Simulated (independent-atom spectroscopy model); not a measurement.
Simulated characterisation of YbBi₂BrO₄

Density 9.023 g/cm³ (from a cell in the Crystallography Open Database); formula mass 735 g/mol; mass fractions Yb 23.5 %, Bi 56.9 %, Br 10.9 %, O 8.7 %.

**Photoelectron survey.** Simulated without chemical shifts from Dirac-Slater cross sections, dipole angular factors and TPP-2M paths; analyser transmission is flat. The TPP-2M gap parameter is set to 0, which shortens the paths if the solid is an insulator. Listed are full shells bound by more than 14 eV, with kinetic energy above 150 eV and area above 1 % of the strongest (a doublet is listed only if both partners pass the cuts on binding and kinetic energy, and then whole if its stronger partner passes 1 %); Auger lines and the 2s levels of N, O and F are left out, and shallow levels are bands in real solids.

Conditions: photon energy 1486.7 eV, 54.7° between source and analyser.

```
binding energy (eV)  assignment  relative intensity
               23.8    Bi 5d5/2                13.8
               24.1    Yb 5p3/2                 2.3
               26.9    Bi 5d3/2                 9.7
               30.3    Yb 5p1/2                 1.1
               52.0       Yb 5s                 1.2
               69.0    Br 3d5/2                 6.4
               70.0    Br 3d3/2                 4.4
               92.6    Bi 5p3/2                10.7
              119.0    Bi 5p1/2                 4.1
              157.0    Bi 4f7/2               100.0
              159.3       Bi 5s                 4.1
              162.3    Bi 4f5/2                78.3
              182.0    Br 3p3/2                11.9
              182.4    Yb 4d5/2                29.0
              189.0    Br 3p1/2                 6.1
              191.2    Yb 4d3/2                20.0
              257.0       Br 3s                 5.3
              339.7    Yb 4p3/2                15.2
              388.7    Yb 4p1/2                 6.3
              440.1    Bi 4d5/2                81.9
              464.0    Bi 4d3/2                54.6
              480.5       Yb 4s                 5.1
              532.0        O 1s                33.0
              678.8    Bi 4p3/2                33.1
              805.2    Bi 4p1/2                 9.4
              939.0       Bi 4s                 7.7
```

**X-ray optical constants.** Computed refractive index n = 1 − δ + iβ (Henke tables, independent atoms, no near-edge structure). The attenuation length counts photoabsorption alone, and no critical angle is given where β exceeds 0.3 δ.

```tsv
hν (eV)	δ	β	attenuation length (μm)	critical angle (°)
246	7.316e-03	4.967e-03	0.0808	–
349	4.264e-03	3.441e-03	0.0822	–
524.9	2.424e-03	1.803e-03	0.104	–
1253.6	6.798e-04	2.153e-04	0.366	–
2293.2	2.235e-04	6.343e-05	0.678	1.21
2360	2.090e-04	5.766e-05	0.725	1.17
2984.3	1.436e-04	5.285e-05	0.626	–
4560	7.025e-05	1.449e-05	1.49	0.679
22162.9	3.121e-06	2.106e-07	21.1	0.143
```

The total electron density is 2.24 per Å³.

**X-ray fluorescence.** Simulated primary fluorescence of a thick homogeneous sample (Sherman equation, xraylib cascade cross sections); no secondary enhancement or detector response. Only a fixed set of main lines is modelled (Kα, Kβ; from Sc Lℓ, Lη, Lα, Lβ1-4,6,15, Lγ1-3; from Gd Mα and Mβ, which are rough), and Siegbahn partners within 80 eV are merged at their weighted mean. Lines under 1 keV or 0.3 % are left out.

Conditions: 40 keV photons, incidence 90°, take-off 30° from the surface.

```
energy (keV)  assignment  relative intensity  depth (μm)
       2.422    Bi Mα1,2                 1.7        0.39
       2.525       Bi Mβ                 1.1        0.43
       7.411    Yb Lα1,2                 8.7         2.5
       8.313      Yb Lβ4                 2.4         3.3
       8.402      Yb Lβ1                 7.6         3.4
       8.537      Yb Lβ3                 3.4         3.5
       8.757   Yb Lβ2,15                 2.2         3.7
       9.419       Bi Lℓ                 5.1         3.4
       9.780      Yb Lγ1                 1.5         3.8
      10.121    Yb Lγ2,3                 1.5         3.6
      10.731      Bi Lα2                11.1         3.9
      10.839      Bi Lα1               100.0         4.0
      11.712       Bi Lη                 2.1         4.9
      11.908    Br Kα1,2                51.6         5.0
      12.480      Bi Lβ6                 2.1         5.7
      12.691      Bi Lβ4                13.9         5.9
      12.976   Bi Lβ2,15                33.3         6.2
      13.024      Bi Lβ1                98.9         6.3
      13.211      Bi Lβ3                16.3         6.5
      13.290    Br Kβ1,3                10.2         6.6
      13.469      Br Kβ2                0.49         4.2
      15.248      Bi Lγ1                16.8         5.1
      15.582      Bi Lγ2                 3.3         5.4
      15.709      Bi Lγ3                 4.0         5.5
```

The depth is the 1/e sampling depth of each line in this geometry.

**Electron mean free paths.** Computed with TPP-2M (inelastic) and free-atom Dirac partial waves (elastic, transport); the effective attenuation length for overlayers is L = λ(1 − 0.738 ω) with albedo ω = λ/(λ + λ_tr). The TPP-2M gap parameter is set to 0, which shortens the paths if the solid is an insulator. Both formulas are extrapolated above 2 keV.

TPP-2M valence count per formula unit: 49; free-electron plasmon energy 22.3 eV.

| energy (eV) | inelastic λ (nm) | elastic (nm) | transport (nm) | albedo | attenuation length (nm) |
| --- | --- | --- | --- | --- | --- |
| 200 | 0.610 | 0.407 | 1.74 | 0.259 | 0.493 |
| 1000 | 1.73 | 1.02 | 4.94 | 0.259 | 1.40 |
| 1200 | 1.98 | 1.13 | 5.94 | 0.250 | 1.62 |
| 1360 | 2.18 | 1.21 | 6.74 | 0.245 | 1.79 |
| 1400 | 2.23 | 1.23 | 6.94 | 0.243 | 1.83 |
| 1960 | 2.90 | 1.48 | 10.1 | 0.224 | 2.42 |
| 3000 | 4.07 | 1.89 | 16.9 | 0.194 | 3.48 |
| 5000 | 6.17 | 2.55 | 33.0 | 0.157 | 5.45 |
